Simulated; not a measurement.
TlBr:

```
Tl Br
1.0
     3.98000    0.00000    0.00000
     0.00000    3.98000    0.00000
     0.00000    0.00000    3.98000
Tl Br
1 1
Direct
  0.00000 0.00000 0.00000
  0.50000 0.50000 0.50000
```

Base run:

```yaml
Program: an electronic-structure code
Functional: HSEsol
Potentials_or_basis: built-in PAW
Cutoff: "420 eV (not typed: the program's choice for these potentials)"
k_mesh: 4 × 4 × 4
Occupations: fermi-dirac, width 0.05 eV
Spin: no spin polarisation
```

Its results: band gap on the k mesh 2.42 eV, direct; pressure -0.8 GPa.

Question: The run is repeated on the same cell with these changes: functional from HSEsol to B3LYP. What comes out?

Answer: Band gap on the k mesh 3.05 eV, direct; pressure 2.9 GPa.

Caveats: spin-orbit coupling is left out, which as a rule narrows the gap of such compounds by several tenths of an eV; the PAW data sets come from PBE, with cores solved anew for the run's functional, which leaves a small shift of forces and pressure; the thresholds are loose for stress.

Wall times with 2 atoms in the input: HSEsol band structure, 2.5 min; B3LYP band structure, 5.4 min. They ran on 2 threads of Intel Xeon at 2.5 GHz (Skylake/Cascade Lake). This isn't a like-for-like benchmark. The hosts were shared, and the program was a development build.
